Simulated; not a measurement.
Crystal: MnGaGe.

```
CELL_PARAMETERS angstrom
3.94596 0.00000 0.00000
0.00000 3.94596 0.00000
0.00000 0.00000 5.91088
ATOMIC_POSITIONS crystal
Ge 0.50000 0.00000 0.71905
Ge 0.00000 0.50000 0.28095
Ga 0.50000 0.00000 0.29623
Ga 0.00000 0.50000 0.70377
Mn 0.50000 0.50000 0.00000
Mn 0.00000 0.00000 0.00000
```

The cell is a database's computed one.

* Program: an electronic-structure code
* Task: single point
* Functional: PBE
* Potentials or basis: built-in PAW
* Cutoff: 420 eV (not typed: the program's choice for these potentials)
* k mesh: 7 × 7 × 5
* Occupations: fermi-dirac, width 0.05 eV
* Spin: collinear spin, ferromagnetic start
* Starting moments: [0.0, 0.0, 0.0, 0.0, 4.0, 4.0] μB

On this cell: pressure -0.8 GPa; largest force 0.178 eV/Å; net moment 4.18 μB per cell; site moments Ge -0.06; Ga -0.03; Mn +2.16 μB; band gap on the k mesh none (metal or under the smearing width).

The same run follows on a disturbed copy (atoms moved at random, drawn with an rms of 0.05 Å):

```
Ge Ga Mn
1.0
     3.94596    0.00000    0.00000
     0.00000    3.94596    0.00000
     0.00000    0.00000    5.91088
Ge Ga Mn
2 2 2
Cartesian
  1.9641 -0.0055 4.2741
  -0.0438 1.9700 1.6755
  1.9584 0.0010 1.7154
  0.0272 1.9134 4.1608
  1.9602 1.9886 -0.0174
  -0.0110 -0.0095 -0.0268
```

Task: What changes?

Result: The energy (extrapolated to zero smearing) moves by +4.6 meV/atom; pressure -0.7 GPa; largest force 0.468 eV/Å; net moment 4.09 μB per cell; site moments Ge -0.06; Ga -0.03; Mn +2.10 μB; band gap on the k mesh none (metal or under the smearing width).

Forces on the atoms (eV/Å):
```
Ge   0.103 -0.095 -0.357
Ge   0.152 -0.001 -0.442
Ga  -0.078  0.019  0.204
Ga  -0.164  0.225  0.095
Mn   0.005 -0.118  0.199
Mn  -0.019 -0.031  0.301
```

Stress tensor (GPa, compression positive):
```
-0.49 -0.03  0.23
-0.03 -0.52 -0.25
 0.23 -0.25 -1.06
```

Cost: of two timed runs behind this (PBE single point; inputs of 6 atoms), the shorter took 8 s of wall time and the longer 56 s, on 2 threads of Intel Xeon Platinum 8581C (Emerald Rapids). Launch command: `dft run input.yaml --threads 2 --pin off --max-ram 5120MiB --backend cpu --events-out ev --progress --plain --runs-dir out`. The hosts were shared, and the program was a development build.
